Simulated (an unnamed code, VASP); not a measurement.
## CdInS2: VASP beside the unnamed code

```
In Cd S
1.0
     3.86950    0.00000    0.00000
    -1.93475    3.35108    0.00000
     0.00000    0.00000    6.81053
In Cd S
1 1 2
Direct
  0.01059 0.00966 0.50159
  0.99674 0.99909 0.99975
  0.34630 0.68910 0.24520
  0.67557 0.33314 0.75305
```

Change from the starting cell: atoms moved at random, drawn with an rms of 0.05 Å.

Alike in both runs: task single point; functional PBE; k mesh 8 × 8 × 4; occupations fermi-dirac, width 0.05 eV; no spin polarisation.

```csv
,VASP,unnamed code
version,VASP 6.6.1,unnamed code
potentials or method,"VASP PAW PBE potentials, release 64 (In_d, Cd, S)",unnamed-code PAW
plane-wave cutoff (eV),520,420
valence electrons in the cell,37,45
```

The unnamed code gave:

- gap on the k mesh at the Fermi level (eV): none
- pressure (GPa): 0.0
- largest component of the traceless stress (GPa): 0.18
- rms of the force components (eV/Å): 0.062

Q: Estimate VASP's values.

A: gap on the k mesh at the Fermi level (eV): none; pressure (GPa): 0.1; largest component of the traceless stress (GPa): 0.18; rms of the force components (eV/Å): 0.058.

Atom by atom the forces differ by 0.011 eV/Å (rms over components). A gap of «none» marks a metal or a gap that the smearing closes. The two sets of potentials don't hold the same shells in valence.

How long it took:

- unnamed code: 12 s of wall time on 2 threads of an Intel Xeon 6975P-C (Granite Rapids), started by `dft run input.yaml --threads 2 --pin off --max-ram 5120MiB --backend cpu --events-out ev --progress --plain --runs-dir out`.

Each run was timed once on a shared host, so it is rough. A run may also have computed things that aren't shown. The unnamed code was a development build. These times show the scale of the cost.
